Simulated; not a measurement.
Straining Al₂Os

The calculation used an electronic-structure code, DFT PBEsol, scalar-relativistic, plane waves, PAW. (420 eV cutoff, 12×12×4 k-mesh, Gaussian smearing of 0.02 eV, no spin polarisation)

Starting point, cell and atoms relaxed:

```
Al Os
1.0
     3.15549    0.00000    0.00000
     0.00000    3.15549    0.00000
     0.00000    0.00000    8.29695
Al Os
4 2
Cartesian
  0.0000 0.0000 2.8088
  1.5777 1.5777 1.3397
  1.5777 1.5777 6.9573
  0.0000 0.0000 5.4881
  0.0000 0.0000 0.0000
  1.5777 1.5777 4.1485
```

Deformation: all cell vectors scaled alike, the atoms relaxed, all within the symmetry that the strain leaves. Energies are extrapolated to zero smearing. Stress is positive in compression, on the Cartesian axes of the cell above. Gaps are Kohn–Sham gaps over the whole zone.

Spin-orbit coupling is left out, which matters for the bands and energies of heavy elements.

Strains computed: -4.5, -3.0, -1.5, +1.5, +3.0, +4.5 %.

At which strain does the energy stand 134.9 meV/atom over the relaxed crystal with σxx = -20.02, σyy = -20.02, σzz = -19.20 GPa?

+4.5 %. The gap there is 0.12 eV against 0.27 unstrained.

Time and hardware: 14 of the runs behind this (inputs of 6 atoms) needed 13 to 33 s of wall time each (median 21 s), on one thread (processor not recorded). Of these: PBEsol single point, 13 s; PBEsol relaxation (6 runs), 22 to 33 s each. This isn't a like-for-like benchmark. The program was a development build.
